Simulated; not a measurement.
# Sensitivity of the gradients in SiH8N2F6 to the input

This input was run with an electronic-structure code:

```yaml
crystal:
  lattice:
    - [5.8955, 0.0, 0.0]
    - [-2.94775, 5.105652768, 0.0]
    - [0.0, 0.0, 9.599]
  atoms:
    - { symbol: Si, position: [0.3333333333, 0.6666666667, 0.2435769518] }
    - { symbol: Si, position: [0.6666666667, 0.3333333333, 0.7435769518] }
    - { symbol: H, position: [0.5715103376, 0.1430206752, 0.4033832534] }
    - { symbol: H, position: [0.4284896624, 0.5715103376, 0.9033832534] }
    - { symbol: H, position: [0.8569793248, 0.4284896624, 0.4033832534] }
    - { symbol: H, position: [0.4284896624, 0.8569793248, 0.9033832534] }
    - { symbol: H, position: [0.5715103376, 0.4284896624, 0.4033832534] }
    - { symbol: H, position: [0.1430206752, 0.5715103376, 0.9033832534] }
    - { symbol: H, position: [0.8093412888, 0.9046706444, 0.5541610553] }
    - { symbol: H, position: [0.9046706444, 0.8093412888, 0.0541610553] }
    - { symbol: H, position: [0.0953293556, 0.9046706444, 0.5541610553] }
    - { symbol: H, position: [0.1906587112, 0.0953293556, 0.0541610553] }
    - { symbol: H, position: [0.0953293556, 0.1906587112, 0.5541610553] }
    - { symbol: H, position: [0.9046706444, 0.0953293556, 0.0541610553] }
    - { symbol: H, position: [0.6666666667, 0.3333333333, 0.2612042118] }
    - { symbol: H, position: [0.3333333333, 0.6666666667, 0.7612042118] }
    - { symbol: H, position: [0.0, 0.0, 0.6962412709] }
    - { symbol: H, position: [0.0, 0.0, 0.1962412709] }
    - { symbol: "N", position: [0.6666666667, 0.3333333333, 0.3682394973] }
    - { symbol: "N", position: [0.3333333333, 0.6666666667, 0.8682394973] }
    - { symbol: "N", position: [0.0, 0.0, 0.5891069735] }
    - { symbol: "N", position: [0.0, 0.0, 0.0891069735] }
    - { symbol: F, position: [0.0583299409, 0.5291649705, 0.1408325098] }
    - { symbol: F, position: [0.5291649705, 0.0583299409, 0.6408325098] }
    - { symbol: F, position: [0.4708350295, 0.5291649705, 0.1408325098] }
    - { symbol: F, position: [0.9416700591, 0.4708350295, 0.6408325098] }
    - { symbol: F, position: [0.4708350295, 0.9416700591, 0.1408325098] }
    - { symbol: F, position: [0.5291649705, 0.4708350295, 0.6408325098] }
    - { symbol: F, position: [0.1955482536, 0.3910965072, 0.3477635464] }
    - { symbol: F, position: [0.8044517464, 0.1955482536, 0.8477635464] }
    - { symbol: F, position: [0.6089034928, 0.8044517464, 0.3477635464] }
    - { symbol: F, position: [0.8044517464, 0.6089034928, 0.8477635464] }
    - { symbol: F, position: [0.1955482536, 0.8044517464, 0.3477635464] }
    - { symbol: F, position: [0.3910965072, 0.1955482536, 0.8477635464] }
kpoints:
  mp_grid: { grid: [4, 4, 2] }
scf:
  occupations: { method: fermi_dirac, width: 0.02 }
hamiltonian:
  xc: pbe
  pseudopotentials: { kind: paw }
output:
  forces: true
  stress: true
  populations: true
  efg:
    quadrupole_moments_barn: { H: 0.00285783, "N": 0.02044 }
    contact_densities: true
basis:
  ecutwfc: "200 eV"
```

```sh
dft run input.yaml --threads 1 --pin off --max-ram 2560MiB --backend cpu --events-out ev --progress --plain --runs-dir out
```

It converged. Of its output the block on the nuclei alone is shown, without the SCF iterations, energies, forces and stress (one atom of each set):

```
--- PAW observables at the nuclei: V_zz in 10²¹ V/m², potentials from the cell's mean, atoms counted from 1 ---
  atom   1  Si V_zz =    -0.015108   η = 0.0000   by run symmetry: allowed
            electrostatic potential = -1350.813456 V   contact ρ = 12797.752964 e/Å³
  atom   3  H  V_zz =    +2.750232   η = 0.0076   by run symmetry: allowed   C_q = +0.1900 MHz
            electrostatic potential = -33.442172 V   contact ρ = 2.944432 e/Å³
  atom   9  H  V_zz =    +2.773061   η = 0.0097   by run symmetry: allowed   C_q = +0.1916 MHz
            electrostatic potential = -33.140711 V   contact ρ = 2.937325 e/Å³
  atom  15  H  V_zz =    +2.838720   η = 0.0000   by run symmetry: allowed   C_q = +0.1962 MHz
            electrostatic potential = -33.502747 V   contact ρ = 2.960713 e/Å³
  atom  17  H  V_zz =    +2.796055   η = 0.0000   by run symmetry: allowed   C_q = +0.1932 MHz
            electrostatic potential = -33.176900 V   contact ρ = 2.957865 e/Å³
  atom  19  N  V_zz =    +0.123743   η = 0.0000   by run symmetry: allowed   C_q = +0.0612 MHz
            electrostatic potential = -502.073018 V   contact ρ = 1412.052666 e/Å³
  atom  21  N  V_zz =    +0.166396   η = 0.0000   by run symmetry: allowed   C_q = +0.0822 MHz
            electrostatic potential = -501.609526 V   contact ρ = 1411.971420 e/Å³
  atom  23  F  V_zz =    +8.467906   η = 0.0352   by run symmetry: allowed
            electrostatic potential = -721.714806 V   contact ρ = 3133.543717 e/Å³
  atom  29  F  V_zz =    +8.464800   η = 0.0401   by run symmetry: allowed
            electrostatic potential = -721.634147 V   contact ρ = 3133.540276 e/Å³
```

(1) Can these gradients be trusted, and how do they compare with a run on standard settings?

## Answers

(1) Not as converged values. Against the standard input the change is `basis.ecutwfc`: not typed → 200 eV. A site carries the number of its first atom; V_zz in 10²¹ V/m².

| site | V_zz standard | η standard | V_zz here | η here |
| --- | --- | --- | --- | --- |
| H3 | 3.08 | 0.01 | 2.75 | 0.01 |
| H9 | 3.08 | 0.01 | 2.77 | 0.01 |
| H15 | 3.15 | 0.00 | 2.84 | 0.00 |
| H17 | 3.15 | 0.00 | 2.80 | 0.00 |
| N19 | 0.092 | 0.00 | 0.12 | 0.00 |
| N21 | 0.14 | 0.00 | 0.17 | 0.00 |
| F23 | 11.84 | 0.01 | 8.47 | 0.04 |
| F29 | 11.86 | 0.09 | 8.46 | 0.04 |

The largest change of V_zz is on F29, from 11.86 to 8.46. In per cent, |V_zz| changes by -11 to -10 on H, -29 to -28 on F (all sites that start above 0.5). Sites with |V_zz| of 0.02 or less aren't listed. At these positions, which the reference run relaxed to, the changed run has forces up to 1.2 eV/Å, so its atoms aren't at their own equilibrium. Its pressure is -8 GPa, against 0 GPa in the reference run. New warnings: cutoff below recommended. In the changed run the cutoff of 200 eV lies below the one recommended for these PAW files, so its values aren't converged ones.

On the reference run: The lattice is static: at room temperature ammonium may turn and average the couplings of its hydrogen. The entry's hydrogen positions were far off; the other atoms hardly move on relaxation.

Of two timed runs behind this (inputs of 34 atoms), the shorter needed 14 s of wall time and the longer 2.8 min, on one thread of Arm Neoverse V1. The hosts were shared, so the times are rough. The program was a development build.
